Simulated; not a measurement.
**PbO2: the effect of functional**

Crystal: PbO2.

```
Pb O
1.0
     0.00000    2.64683    2.64683
     2.64683    0.00000    2.64683
     2.64683    2.64683    0.00000
Pb O
1 2
Direct
  0.00000 0.00000 0.00000
  0.75000 0.75000 0.75000
  0.25000 0.25000 0.25000
```

The cell comes from a database or a generator and needn't be the stable form of this composition.

The cell isn't the ideal one: volume scaled by 0.94.

Alike in all runs:

```yaml
Program: an electronic-structure code
Task: single point
Potentials_or_basis: all-electron LAPW, scalar-relativistic
Basis_error_allowed: 0.002 eV/atom
k_mesh: 9 × 9 × 9
Occupations: fermi-dirac, width 0.05 eV
Spin: no spin polarisation
```

| functional | cutoff | pressure (GPa) |
| --- | --- | --- |
| LDA | 304 eV (chosen from the basis error) | -1.4 |
| PBEsol | 304 eV (chosen from the basis error) | ? |
| r2SCAN | 305 eV (chosen from the basis error) | 2.3 |

**Question.** What does the run with functional PBEsol give?

**Answer.** Pressure 3.4 GPa.

Wall time of the runs with 3 atoms in the input: LDA single point, 7.1 s; PBEsol single point, 7.5 s; r2SCAN single point, 8.8 s. They ran on 2 threads of Intel Xeon Platinum 8259CL (Skylake/Cascade Lake). This isn't a like-for-like benchmark. The hosts were shared, and the program was a development build.
